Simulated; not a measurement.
## Field gradients of InBiO3 from run to run

Cell of run 1: a structure deposited in the COD, atoms as given.

Space group Pna2_1 (No. 33); a = 5.9546, b = 5.6018, c = 8.3863 Å.

| site | Wyckoff | site symmetry | x | y | z |
| --- | --- | --- | --- | --- | --- |
| In | 4a | 1 | 0.0026 | 0.5011 | 0.0000 |
| Bi | 4a | 1 | 0.0595 | 0.0088 | 0.7797 |
| O9 | 4a | 1 | 0.1710 | 0.2180 | 0.4470 |
| O13 | 4a | 1 | 0.3440 | 0.6300 | 0.5300 |
| O17 | 4a | 1 | 0.9460 | 0.3830 | 0.7730 |

One atom of each set is listed.

Relaxed positions (PBE, cell held):

In (0.9978, 0.4997, 0.0167)
Bi (0.0575, 0.9987, 0.7893)
O9 (0.2088, 0.1953, 0.4358)
O13 (0.3407, 0.6563, 0.5296)
O17 (0.9514, 0.3850, 0.7582)

All runs are DFT with the program (plane waves and PAW, scalar-relativistic unless spin–orbit coupling is named, Γ-centred meshes, Fermi–Dirac smearing where given) in this cell.

Run 1: PBE, atoms as given; 420 eV, 4×4×3 k-points, smearing 0.02 eV.
Run 2: PBE, atoms relaxed; 420 eV, 4×4×3 k-points, smearing 0.02 eV.
Run 3: r2SCAN, at the relaxed atoms; 500 eV, 4×4×3 k-points, smearing 0.02 eV.

| run | In V_zz (η) | Bi V_zz (η) | O9 V_zz (η) | O17 V_zz (η) |
| --- | --- | --- | --- | --- |
| 1 | -13.24 (0.61) | -22.8 (0.78) | 4.85 (0.95) | -3.01 (0.64) |
| 2 | 2.98 (0.07) | 16.05 (0.69) | -3.59 (0.70) | -4.16 (0.72) |
| 3 | ? | ? | ? | ? |

V_zz in 10²¹ V/m²; 4 of the 5 sets of like atoms are followed.

(1) Estimate the row of run 3.

Answers

(1) In: 3.00 (0.08); Bi: 17.53 (0.82); O9: -3.54 (0.62); O17: -4.04 (0.72). It lies nearest to run 2, from whose tensors on these sites it differs by 2.65 at most (largest principal value of the difference, on Bi). Taken one at a time, the positions of the atoms (as given or relaxed) move the tensors on these sites by up to 11.95 (largest principal value of the change, on In), the functional (r2SCAN with its higher cutoff) by 2.65 (Bi). On some sites the largest principal value moves to another axis from run to run, and the sign of V_zz can flip with it.

Leaving out spin–orbit coupling shifts gradients on Bi by a few per cent, and by more where contributions nearly cancel. The database positions were far from equilibrium, so the relaxed structure may not be the compound's real one. In runs 1, 3 the atoms aren't at the calculated equilibrium (largest force 4.1, 0.29 eV/Å). The cell isn't the equilibrium one in run 1 (calculated pressure 11 GPa), and the entry's cell may itself be off. Run 1: The database positions are far from the calculated equilibrium, so these values describe the entry as written and may be far from the real compound's.

Run times: 3 timed runs behind this (inputs of 20 atoms) took 65 s to 4.2 min of wall time each, on one thread of Arm Neoverse V2. Launch command: `dft run input.yaml --threads 1 --pin off --max-ram 3072MiB --backend cpu --events-out ev --progress --plain --runs-dir out`. The hosts were shared, and the program was a development build.
